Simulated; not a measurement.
# MoPt2 (Immm): equation of state

How stiff is MoPt2 in PBE, and what volume does it want? The cell is scaled to several volumes.

Everything below comes from runs of the program. Logs are shortened: lines on timing, memory, paths and dates and some standing lists are left out, and cuts for length are marked.

## Step 1: Starting point

Symmetry: Immm, No. 71, orthorhombic system. The conventional cell has a = 2.748 Å, b = 3.915 Å, c = 8.238 Å, α = 90.00°, β = 90.00°, γ = 90.00°. Around Pt (site symmetry mm2) lie 3 Pt at 2.42 to 2.75 Å and 4 Mo at 2.68 Å. Around Mo (site symmetry mmm) lie 10 Pt at 2.68 to 2.91 Å and 2 Mo at 2.75 Å.

## Step 2: Single point, PBE, 13.89 Å³/atom (volume scaled by 0.94)

input.yaml

```yaml
crystal:
  lattice:
    - [-1.3459513134, 1.9175398078, 4.0349151818]
    - [1.3459513134, -1.9175398078, 4.0349151818]
    - [1.3459513134, 1.9175398078, -4.0349151818]
  atoms:
    - { symbol: Pt, position: [0.353, 0.353, 0.0] }
    - { symbol: Pt, position: [0.647, 0.647, 0.0] }
    - { symbol: Mo, position: [0.0, 0.0, 0.0] }
hamiltonian:
  xc: pbe
  pseudopotentials: { kind: paw }
kpoints:
  mp_grid: { grid: [12, 12, 12] }
scf:
  occupations: { method: fermi_dirac, width: 0.05 }
output:
  forces: true
  stress: true
  eigenvalues: true
  write_density: true
  write_potential: true
  elf: true
  volumetric_format: npy
```

Potentials or basis: built-in PAW.

Launch:

```
$ dft run input.yaml --threads 2 --pin off --max-ram 5120MiB --backend cpu --events-out ev --progress --plain --runs-dir out
```

The program printed:

```text
Warning: RAYON_NUM_THREADS=2 ignored (pool sized by the plan → 2); use --threads N
Engine: dft, aarch64-unknown-linux-gnu
Pseudopotentials: kind: paw
Pseudopotential: Pt, paw, valence charge 18, recommended cutoff 420 eV (normal), Pt.paw
Pseudopotential: Mo, paw, valence charge 14, recommended cutoff 420 eV (normal), Mo.paw
Functional definition: PBE
  parameter kappa = 0.804
  parameter beta = 0.06672455060314922
  exchange = pbe_x(kappa = kappa, mu = beta*pi^2/3)
  correlation = pbe_c(beta = beta)
Crystal: 3 atoms, lattice volume = 41.655 Å³
Basis set: ecut = 420 eV, 819 PW (Γ), exchange–correlation on 64×64×64 points (8 copies of the dense FFT grid, shifted against one another)
Bands: 30, of which v1, the nominal top of the filled ones, is band 25 counted from 1 (24 counted from 0)
Symmetry: 8 space group operations
Space group: Immm (ITA 71), of the structure as read, at distance tolerance 3.5e-5 Å
k-points: 280 of 1728
Non-local potential: Pt, projectors of the file, l = 0: 3, l = 1: 2, l = 2: 2, l = 3: 1
Non-local potential: Mo, projectors of the file, l = 0: 3, l = 1: 2, l = 2: 2, l = 3: 1
PAW form: soft (Blöchl's): semilocal exchange-correlation on the pseudo side does not see the compensation charge
PAW one-centre angular grid: Pt, 590 points (default); XC on 64 Gauss nodes
PAW one-centre angular grid: Mo, 590 points (default); XC on 64 Gauss nodes
Initial density: superposition of atomic densities (neutral atoms: chi_scale 0, normalization atom), corrected by the library's trained network
Initial wavefunctions: pseudopotential atomic-orbital guess
Functional: x = pbe(κ = 0.804, μ = 0.2195149727645171), c = pbe(β = 0.06672455060314922)
SCF iter   1: F=—  HF=-30001.920648 eV  |F-HF|=—  |Δ(HF+E_count)|=         —  Δρ=6.99e-3  dr2=1.31e-2  ethr=1.77e-3  ⟨swp⟩=6.0  Hψ=32115  notcnv=0
preconditioner: auto → Kerker (q_TF=auto, 2.813 Å⁻¹)  [metal: Δε(μ)=0.002 eV  Ē_g=7.127 eV  σ=0.050 eV  W_gap=0.01  n_scr=10 (ndim 8)  ℏωp=29.3 eV  f_vac=0.000  D(μ)=1.70/eV (n_scr^D=10)]
SCF iter   2: F=—  HF=-30001.921198 eV  |F-HF|=—  |Δ(HF+E_count)|=   5.49e-4  Δρ=3.82e-3  dr2=4.03e-3  ethr=2.62e-5  ⟨swp⟩=1.8  Hψ=12291  notcnv=0
SCF iter   3: F=—  HF=-30001.921065 eV  |F-HF|=—  |Δ(HF+E_count)|=   1.32e-4  Δρ=4.51e-4  dr2=7.09e-5  ethr=8.05e-6  ⟨swp⟩=2.4  Hψ=14237  notcnv=0
SCF iter   4: F=—  HF=-30001.921059 eV  |F-HF|=—  |Δ(HF+E_count)|=   5.99e-6  Δρ=7.91e-5  dr2=2.25e-6  ethr=1.42e-7  ⟨swp⟩=2.4  Hψ=12117  notcnv=0
SCF iter   5: F=—  HF=-30001.921059 eV  |F-HF|=—  |Δ(HF+E_count)|=   9.79e-8  Δρ=2.09e-5  dr2=1.83e-7  ethr=4.51e-9  ⟨swp⟩=2.4  Hψ=14318  notcnv=0
SCF iter   6: F=-30001.921059 eV  HF=-30001.921059 eV  |F-HF|=1.82e-9  |Δ(HF+E_count)|=   1.80e-8  Δρ=4.31e-6  dr2=7.04e-9  ethr=2.00e-10  ⟨swp⟩=8.1  Hψ=49519  notcnv=0
SCF 1 converged in 6 iterations: F = -30001.921059 eV  dr2 = 7.04e-9
SCF converged after 6 iterations
Free energy (F): -30001.921059 eV
Harris-Foulkes:  -30001.921059 eV  (|F-HF|=1.82e-9)
Internal energy: -30001.907022 eV  (E = F + TS)
E sigma→0 (E₀):  -30001.914041 eV
Entropy (-TS):   -0.014037 eV (-4.679 meV/atom)
Fermi energy:    25.685172 eV
--- Per-component energies (eV) ---
  E_band       = -203.472304
  E_kinetic    = 1733.728331
  E_local      = -3558.382074  (includes V_loc(G=0)·N_el)
  E_nonlocal   = 540.770659
  E_hartree    = 1324.182499
  E_xc         = -714.204850
  E_vxc        = -844.356103  (∫ρ·V_xc dr)
  E_paw        = -22110.537649  (= ΣΔE_a)
  E_vpaw       = -723.597969  (= ΣTr[D̂ρ^β])
  E_aug_tail   = 0.000431  (compensation charges beyond the density's cutoff)
  E_ewald      = -7217.464371
  E_smearing   = -0.014037  (= −TS)
  E_closure    = 0.000000  (closes the sum)
  Σ components = -30001.921059   (vs F -30001.921059, Δ=0.00e0)
--- Forces (eV/Å), atoms counted from 1 ---
  atom   1  Pt     0.00000000     0.00000000    -6.50631068
  atom   2  Pt     0.00000000     0.00000000     6.50631068
  atom   3  Mo     0.00000000     0.00000000     0.00000000
  max |Σ_I F_I| component: 0.00e0 eV/Å
--- Stress (GPa, compression-positive) ---
       36.254835       0.000000       0.000000
        0.000000      40.112209       0.000000
        0.000000       0.000000      66.086884
  P = ⅓ Tr σ = 47.4846 GPa (474.846 kbar)
--- Band table (eV; the first three rows and the last of 280) ---
  k-point 0: bands = ["-73.5641", "-73.5033", "-35.7161", "-28.2383", "-27.8366", "-27.7803", "-27.5590", "-27.5467", "-27.5312", "-9.9003", "-9.8439", "-9.2295", "15.2223", "18.9253", "19.1043", "20.0370", "20.5065", "20.9573", "21.3606", "21.5473", "22.2346", "22.4937", "23.4585", "23.8187", "24.0293", "24.8036", "26.7669", "28.2327", "31.2179", "32.2315"]
  k-point 1: bands = ["-73.5625", "-73.5026", "-35.7076", "-28.2347", "-27.8315", "-27.7801", "-27.5840", "-27.5720", "-27.5273", "-9.8967", "-9.8333", "-9.3076", "15.5284", "19.1111", "19.3054", "19.9609", "20.4545", "20.5941", "21.2935", "21.4862", "22.0125", "22.7695", "22.9557", "23.7446", "24.8197", "24.9266", "26.7233", "28.1676", "31.6499", "32.3794"]
  k-point 2: bands = ["-73.5581", "-73.5007", "-35.6838", "-28.2237", "-27.8174", "-27.7823", "-27.6520", "-27.6311", "-27.5264", "-9.8842", "-9.8061", "-9.5160", "16.3393", "19.2933", "19.7227", "19.8159", "20.2093", "20.3502", "21.1524", "21.3290", "21.9514", "22.4484", "23.5139", "23.6870", "25.1675", "25.2125", "26.8203", "27.7925", "32.2854", "32.9369"]
  k-point 279: bands = ["-73.5510", "-73.5164", "-35.7189", "-28.1444", "-27.9125", "-27.7035", "-27.6227", "-27.6094", "-27.4959", "-9.8962", "-9.8572", "-9.2280", "17.3073", "17.8559", "17.9422", "18.6906", "19.4414", "21.0430", "21.8230", "22.1904", "22.4569", "22.7426", "23.7366", "24.3497", "24.9560", "26.9768", "26.9978", "27.5261", "27.9133", "28.5982"]
```

Run time: 12 s. Hardware: 2 threads of Arm Neoverse V1, shared host; peak memory 0.53 GiB.

What came out:

```yaml
Free_energy: -30001.9211 eV
Pressure: 47.5 GPa
Largest_force: 6.506 eV/Å
Band_gap_on_the_k_mesh: none (metal or under the smearing width)
```

Caveat: forces of over 1 eV/Å show positions far from the minimum, so gaps and moduli don't describe the material at rest.

## Step 3: Single point, PBE, 14.18 Å³/atom (volume scaled by 0.96)

Edit input.yaml of step 2 so:

```diff
@@ -2,5 +2,5 @@
   lattice:
-    - [-1.3459513134, 1.9175398078, 4.0349151818]
-    - [1.3459513134, -1.9175398078, 4.0349151818]
-    - [1.3459513134, 1.9175398078, -4.0349151818]
+    - [-1.3554301561, 1.9310440542, 4.0633310137]
+    - [1.3554301561, -1.9310440542, 4.0633310137]
+    - [1.3554301561, 1.9310440542, -4.0633310137]
   atoms:
```

Potentials or basis: built-in PAW.

Launch:

```
$ dft run input.yaml --threads 2 --pin off --max-ram 5120MiB --backend cpu --events-out ev --progress --plain --runs-dir out
```

It took 12 s on 2 threads of Arm Neoverse V1, shared host; peak memory 0.54 GiB.

It converged, with:

```yaml
Free_energy: -30002.1569 eV
Pressure: 37.9 GPa
Largest_force: 6.027 eV/Å
Band_gap_on_the_k_mesh: none (metal or under the smearing width)
```

Caveat: forces of over 1 eV/Å show positions far from the minimum, so gaps and moduli don't describe the material at rest.

## Step 4: Single point, PBE, 14.48 Å³/atom (volume scaled by 0.98)

Edit input.yaml of step 3 so:

```diff
@@ -2,5 +2,5 @@
   lattice:
-    - [-1.3554301561, 1.9310440542, 4.0633310137]
-    - [1.3554301561, -1.9310440542, 4.0633310137]
-    - [1.3554301561, 1.9310440542, -4.0633310137]
+    - [-1.3647782456, 1.9443620203, 4.0913548717]
+    - [1.3647782456, -1.9443620203, 4.0913548717]
+    - [1.3647782456, 1.9443620203, -4.0913548717]
   atoms:
```

Launch:

```
$ dft run input.yaml --threads 2 --pin off --max-ram 5120MiB --backend cpu --events-out ev --progress --plain --runs-dir out
```

Wall time 12 s (2 threads of Arm Neoverse V1, shared host); peak memory 0.54 GiB.

Results (log left out):

- Free energy: -30002.3427 eV
- Pressure: 29.4 GPa
- Largest force: 5.579 eV/Å
- Band gap on the k mesh: none (metal or under the smearing width)

Caveat: forces of over 1 eV/Å show positions far from the minimum, so gaps and moduli don't describe the material at rest.

## Step 5: Single point, PBE, 14.77 Å³/atom

input.yaml

```yaml
crystal:
  lattice:
    - [-1.374, 1.9575, 4.119]
    - [1.374, -1.9575, 4.119]
    - [1.374, 1.9575, -4.119]
  atoms:
    - { symbol: Pt, position: [0.353, 0.353, 0.0] }
    - { symbol: Pt, position: [0.647, 0.647, 0.0] }
    - { symbol: Mo, position: [0.0, 0.0, 0.0] }
hamiltonian:
  xc: pbe
  pseudopotentials: { kind: paw }
kpoints:
  mp_grid: { grid: [12, 12, 12] }
scf:
  occupations: { method: fermi_dirac, width: 0.05 }
output:
  forces: true
  stress: true
  eigenvalues: true
```

Launch:

```
$ dft run input.yaml --threads 2 --pin off --max-ram 5120MiB --backend cpu --events-out ev --progress --plain --runs-dir out
```

It took 8.1 s on 2 threads of Arm Neoverse V1, shared host; peak memory 0.52 GiB.

The run converged. Its results:

| Item | Value |
| --- | --- |
| Free energy | -30002.4838 eV |
| Pressure | 21.8 GPa |
| Largest force | 5.160 eV/Å |
| Band gap on the k mesh | none (metal or under the smearing width) |

Caveat: forces of over 1 eV/Å show positions far from the minimum, so gaps and moduli don't describe the material at rest.

## Step 6: Single point, PBE, 15.07 Å³/atom (volume scaled by 1.02)

Edit input.yaml of step 5 so:

```diff
@@ -2,5 +2,5 @@
   lattice:
-    - [-1.374, 1.9575, 4.119]
-    - [1.374, -1.9575, 4.119]
-    - [1.374, 1.9575, -4.119]
+    - [-1.3830996029, 1.970463954, 4.1462789407]
+    - [1.3830996029, -1.970463954, 4.1462789407]
+    - [1.3830996029, 1.970463954, -4.1462789407]
   atoms:
@@ -20 +20,5 @@
   eigenvalues: true
+  write_density: true
+  write_potential: true
+  elf: true
+  volumetric_format: npy
```

Potentials or basis: built-in PAW.

Launch:

```
$ dft run input.yaml --threads 2 --pin off --max-ram 5120MiB --backend cpu --events-out ev --progress --plain --runs-dir out
```

It took 13 s on 2 threads of Arm Neoverse V1, shared host; peak memory 0.56 GiB.

Results (log left out):

```
Free energy            : -30002.5850 eV
Pressure               : 14.9 GPa
Largest force          : 4.769 eV/Å
Band gap on the k mesh : none (metal or under the smearing width)
```

Caveat: forces of over 1 eV/Å show positions far from the minimum, so gaps and moduli don't describe the material at rest.

## Step 7: Single point, PBE, 15.36 Å³/atom (volume scaled by 1.04)

input.yaml

```yaml
crystal:
  lattice:
    - [-1.3920810208, 1.983259533, 4.1732035843]
    - [1.3920810208, -1.983259533, 4.1732035843]
    - [1.3920810208, 1.983259533, -4.1732035843]
  atoms:
    - { symbol: Pt, position: [0.353, 0.353, 0.0] }
    - { symbol: Pt, position: [0.647, 0.647, 0.0] }
    - { symbol: Mo, position: [0.0, 0.0, 0.0] }
hamiltonian:
  xc: pbe
  pseudopotentials: { kind: paw }
kpoints:
  mp_grid: { grid: [12, 12, 12] }
scf:
  occupations: { method: fermi_dirac, width: 0.05 }
output:
  forces: true
  stress: true
  eigenvalues: true
```

Launch:

```
$ dft run input.yaml --threads 2 --pin off --max-ram 5120MiB --backend cpu --events-out ev --progress --plain --runs-dir out
```

Run time: 8.3 s. Hardware: 2 threads of Arm Neoverse V1, shared host; peak memory 0.53 GiB.

The run converged. Its results:

```
Free energy            : -30002.6504 eV
Pressure               : 8.8 GPa
Largest force          : 4.403 eV/Å
Band gap on the k mesh : none (metal or under the smearing width)
```

Caveat: forces of over 1 eV/Å show positions far from the minimum, so gaps and moduli don't describe the material at rest.

## Step 8: Single point, PBE, 15.66 Å³/atom (volume scaled by 1.06)

Edit input.yaml of step 7 so:

```diff
@@ -2,5 +2,5 @@
   lattice:
-    - [-1.3920810208, 1.983259533, 4.1732035843]
-    - [1.3920810208, -1.983259533, 4.1732035843]
-    - [1.3920810208, 1.983259533, -4.1732035843]
+    - [-1.400948018, 1.9958920999, 4.1997852156]
+    - [1.400948018, -1.9958920999, 4.1997852156]
+    - [1.400948018, 1.9958920999, -4.1997852156]
   atoms:
@@ -20 +20,5 @@
   eigenvalues: true
+  write_density: true
+  write_potential: true
+  elf: true
+  volumetric_format: npy
```

Launch:

```
$ dft run input.yaml --threads 2 --pin off --max-ram 5120MiB --backend cpu --events-out ev --progress --plain --runs-dir out
```

Wall time 14 s (2 threads of Arm Neoverse V1, shared host); peak memory 0.56 GiB.

The run converged. Its results:

```yaml
Free_energy: -30002.6838 eV
Pressure: 3.4 GPa
Largest_force: 4.061 eV/Å
Band_gap_on_the_k_mesh: none (metal or under the smearing width)
```

Caveat: forces of over 1 eV/Å show positions far from the minimum, so gaps and moduli don't describe the material at rest.

## Step 9: Equation of state, PBE

Potentials or basis: built-in PAW.

No new run: the results of the series are fitted here.

What came out:

| Property | Result |
| --- | --- |
| Equilibrium volume | 15.86 Å³/atom (rough: see the caveat) |
| Bulk modulus at fixed shape and positions | 258 GPa (rough) |

Energy against volume, from the lowest point:
```
volume (Å³/atom)  energy (meV/atom)
          13.885             254.26
          14.180             175.66
          14.476             113.72
          14.771              66.67
          15.067              32.94
          15.362              11.14
          15.658               0.00
```

Caveat: the minimum lies near or beyond the end of the volumes run; the cell was scaled at fixed shape and fractional positions, which overstates the stiffness of a crystal with free parameters, most of all of layers and chains.
